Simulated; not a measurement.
SnPt$_{3}$: computed properties

The calculation used DFT PBEsol, scalar-relativistic, plane waves, PAW.

Cutoff 420 eV; k points 10×10×10 on the computed 4-atom cell (Γ-centred); Gaussian smearing, width 0.10 eV; no spin polarisation.

The structure is relaxed at this level of theory with its symmetry kept. Whether it is the stable form of this composition wasn't checked.

```
Sn Pt
1.0
     4.00638    0.00000    0.00000
     0.00000    4.00638    0.00000
     0.00000    0.00000    4.00638
Sn Pt
1 3
Direct
  0.00000 0.00000 0.00000
  0.00000 0.50000 0.50000
  0.50000 0.00000 0.50000
  0.50000 0.50000 0.00000
```

Question: Formation energy from the elements' standard states (uncorrected)?

Answer: -0.394 eV/atom.

Question: Density of states at the Fermi level?

Answer: 1.49 states/eV per cell.

Question: Löwdin character within 0.5 eV of the Fermi level?

Answer: Pt 5d 89 %, Sn 5p 8 %.

Question: Bulk modulus?

Answer: 229 GPa.

Question: Its pressure derivative?

Answer: 5.3.

Question: Bader charges (e)?

Answer: Sn (1 in the cell) 1.19, Pt (3 in the cell) -0.40.

Spin-orbit coupling is left out, which matters for the bands of heavy elements.

Time and hardware: 8 of the runs behind this took 1.6 to 99 s of wall time each (median 18 s), on 1 to 4 threads of Intel Xeon at 2.5 GHz (Skylake/Cascade Lake), where recorded. Some hosts were shared, so the times are rough. The program was a development build.
